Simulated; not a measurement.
# CsH: pressure against volume

One table from this session's results is given with a row withheld; the runs are named, their logs left out.

Method: DFT PBE, scalar-relativistic.

## Starting point

Symmetry: Fm-3m, No. 225, cubic system. Conventional cell: a = 6.376 Å, b = 6.376 Å, c = 6.376 Å, α = 90.00°, β = 90.00°, γ = 90.00°. Cs (site symmetry m-3m) is surrounded by 6 H at 3.19 Å. H (site symmetry m-3m) has 6 Cs at 3.19 Å as nearest neighbours.

Structure file:

```cif
data_structure
_symmetry_space_group_name_H-M 'P 1'
_symmetry_Int_Tables_number 1
_cell_length_a 4.5085
_cell_length_b 4.5085
_cell_length_c 4.5085
_cell_angle_alpha 60.000
_cell_angle_beta 60.000
_cell_angle_gamma 60.000
_cell_volume 64.80
loop_
_atom_site_label
_atom_site_type_symbol
_atom_site_fract_x
_atom_site_fract_y
_atom_site_fract_z
_atom_site_occupancy
Cs1 Cs 0.00000 0.00000 0.00000 1
H1 H 0.50000 0.50000 0.50000 1
```

The cell is a deposited one (Crystallography Open Database entry 9008622); the temperature and pressure of the measurement aren't taken into account, and nothing was relaxed.

Atoms are numbered in the order of the input: Cs1, H2.

The first run:

Contents of input.yaml:

```yaml
crystal:
  lattice:
    - [0.0, 3.1339556611, 3.1339556611]
    - [3.1339556611, 0.0, 3.1339556611]
    - [3.1339556611, 3.1339556611, 0.0]
  atoms:
    - { symbol: Cs, position: [0.0, 0.0, 0.0] }
    - { symbol: H, position: [0.5, 0.5, 0.5] }
kpoints:
  mp_grid: { grid: [8, 8, 8] }
scf:
  occupations: { method: fermi_dirac, width: 0.03 }
hamiltonian:
  xc: pbe
  pseudopotentials: { kind: all_electron, lapw: { basis_error: 0.0005 } }
output:
  forces: true
  stress: true
  eigenvalues: true
```

Run with:

```
dft run input.yaml --threads 1 --pin off --max-ram 2048MiB --backend cpu --events-out ev --progress --plain --runs-dir out
```

Steps of the session up to this table: Volume × 0.95, LAPW; Volume × 0.95, PAW; Volume × 0.95, crystal datasets; Volume × 0.975, LAPW; Volume × 0.975, PAW; Volume × 1.025, LAPW; Volume × 1.025, PAW; Volume × 1.05, LAPW; Volume × 1.05, PAW; Volume × 1.05, crystal datasets.

One of the session's tables, all rows but one given; the rest of the session is left out.

```
          method  volume (Å³/atom)  pressure (GPa)  gap on the k mesh (eV)
            LAPW            30.781            0.83                    2.27
            LAPW            31.591            0.53                    2.30
            LAPW            32.401            0.26                    2.33
            LAPW            33.211            0.03                    2.35
            LAPW            34.021           -0.18                    2.38
             PAW            30.781            0.83                    2.27
             PAW            31.591            0.53                    2.30
             PAW            32.401            0.26                    2.33
             PAW            33.211               ?                       ?
             PAW            34.021           -0.18                    2.38
crystal datasets            30.781            0.83                    2.27
crystal datasets            32.401            0.26                    2.33
crystal datasets            34.021           -0.18                    2.38
```

**Question.** Estimate the row for PAW, 33.211.

**Answer.** pressure (GPa): 0.03; gap on the k mesh (eV): 2.36.

To keep in mind: Spin-orbit coupling is left out, though the cell holds Cs; in elements this heavy it can shift bands and gaps by tenths of an eV. Warnings in the runs' records: gradients without spin orbit, crystal datasets made.

Run times: 13 timed runs behind this (inputs of 2 atoms) needed 2.6 to 11 s of wall time each (median 3.1 s), on one thread of Arm Neoverse V1. The hosts were shared, and the program was a development build.
